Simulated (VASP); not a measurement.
## AgPt3: density of states with PBE

AgPt3:

```
Ag Pt
1.0
     3.90000    0.00000    0.00000
     0.00000    3.90000    0.00000
     0.00000    0.00000    3.90000
Ag Pt
1 3
Direct
  0.00000 0.00000 0.00000
  0.00000 0.50000 0.50000
  0.50000 0.00000 0.50000
  0.50000 0.50000 0.00000
```

```json
{
 "Program": "VASP 6.6.1",
 "Task": "density of states",
 "Functional": "PBE",
 "Potentials or basis": "VASP PAW PBE potentials, release 64 (Ag, Pt)",
 "Cutoff": "520 eV",
 "k mesh": "9 × 9 × 9",
 "Occupations": "fermi-dirac, width 0.08 eV",
 "Spin": "no spin polarisation",
 "Dipole correction": "no",
 "k mesh for the DOS": "14 × 14 × 14",
 "Occupations for the DOS": "tetrahedron",
 "Further INCAR settings": "ALGO = Normal; EDIFF = 1e-07"
}
```

- Valence electrons inside the program's atomic spheres: Ag 10.07; Pt 9.33

Levels at points of the mesh, in eV from the Fermi level:
| k point | band 18 | band 19 | band 20 | band 21 | band 22 | band 23 |
| --- | --- | --- | --- | --- | --- | --- |
| (0.00, 0.00, 0.00) | 0.28 | 0.74 | 0.74 | 0.74 | 1.95 | 1.95 |
| (0.50, 0.00, 0.00) | -1.91 | -1.78 | -0.72 | -0.64 | 0.74 | 7.59 |
| (0.50, 0.50, 0.00) | -2.37 | -1.56 | -1.41 | 0.45 | 1.58 | 2.13 |
| (0.50, 0.50, 0.50) | -0.35 | -0.35 | -0.35 | -0.34 | 0.29 | 0.29 |

States per cell in windows of 1 eV (zero at the Fermi level; states under -8 eV left out):
```tsv
from (eV)	total	Ag1_d	Pt2_d	Pt3_d	Pt4_d	Pt2_p	Pt3_p
-8.0	1.25	0.14	0.08	0.08	0.08	0.02	0.02
-7.0	4.86	1.37	0.67	0.67	0.67	0.06	0.06
-6.0	5.80	2.16	0.86	0.86	0.86	0.09	0.09
-5.0	5.87	2.00	0.98	0.98	0.98	0.09	0.09
-4.0	7.38	1.56	1.56	1.56	1.56	0.12	0.12
-3.0	4.85	0.83	1.11	1.11	1.11	0.08	0.08
-2.0	5.04	0.43	1.37	1.37	1.37	0.05	0.05
-1.0	5.42	0.69	1.45	1.45	1.45	0.05	0.05
0.0	2.38	0.15	0.59	0.59	0.59	0.06	0.06
1.0	0.74	0.07	0.10	0.10	0.10	0.06	0.06
2.0	1.09	0.04	0.17	0.17	0.17	0.07	0.07
3.0	1.05	0.05	0.13	0.13	0.13	0.09	0.09
4.0	0.83	0.04	0.08	0.08	0.08	0.08	0.08
5.0	0.68	0.03	0.06	0.06	0.06	0.06	0.06
6.0	0.23	0.01	0.02	0.02	0.02	0.02	0.02
7.0	0.02	0.00	0.00	0.00	0.00	0.00	0.00
```

Wall time 2.4 min on 1 thread of Intel(R) Xeon(R) Platinum 8488C (Sapphire Rapids), on a shared host, peak memory 0.28 GiB.

 The run has no spin-orbit coupling, so splittings on Pt are missing.
